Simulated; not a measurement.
# Calculated field gradients at the nuclei for VO2 at a changed volume

The cell is a structure deposited in the COD, relaxed with PBE at fixed cell and then changed (volume scaled by 1.06, ions relaxed).

Space group P2_1/c (No. 14); a = 5.4538, b = 4.6056, c = 5.4804 Å, β = 115.24°.

| site | Wyckoff | site symmetry | x | y | z |
| --- | --- | --- | --- | --- | --- |
| V | 4e | 1 | 0.2503 | 0.0079 | 0.2190 |
| O5 | 4e | 1 | 0.1025 | 0.8013 | 0.9013 |
| O9 | 4e | 1 | 0.4037 | 0.3042 | 0.1003 |

One atom of each set is listed.

Computed with an electronic-structure code: DFT, PBE, plane waves and PAW, scalar-relativistic, collinear spin, 420 eV cutoff, Γ-centred 8×8×8 k-points, Fermi–Dirac smearing 0.05 eV. Start moments as typed (μB): 1 on each V, none on the rest.

Conventions: |V_zz| ≥ |V_yy| ≥ |V_xx|, η = (V_xx − V_yy)/V_zz, C_Q = eQV_zz/h.

⁵¹V: I = 7/2, Q = -52.00 mb; ¹⁷O: I = 5/2, Q = -25.58 mb. Q values from Pyykkö, Mol. Phys. 116, 1328 (2018).

Q: What field gradients does the calculation give at each kind of site?

A: 

```
site  atoms         first shell  V_zz (10²¹ V/m²)     η  C_Q (MHz)
   V      4  6 O at 1.84–2.09 Å              1.49  0.92      -1.87
  O5      4  3 V at 1.84–2.09 Å             -2.89  0.68       1.79
  O9      4  3 V at 1.86–2.08 Å             -3.08  0.70       1.91
```

At O9 V_zz stands upright on the plane through its three neighbours (within 12°).

The run finds no gap above 0.1 eV (a metal, or nearly one), so the gradients can move by 10 % or more with the k-mesh. Semilocal functionals can leave a metal where correlation in the d or f shell opens a gap in the real compound, and that would change the values at and beside V. At this changed cell the PBE pressure is -7 GPa. All moments are parallel here, as the start or the cell imposes; many such compounds order antiparallel, where fields and spin densities carried over to other atoms largely cancel. The magnetic order is the one that the run reached from its start moments, not necessarily the measured one.

The relaxation (9 steps) took 4.5 min of wall time (17 min of CPU time) and 2.5 GiB at its peak, on 4 threads of AMD EPYC 7B13 (Zen 3) (x86_64; 8 cores open to the job, memory cap 8.0 GiB, no GPU), a shared host with a load of 0.1 a core.
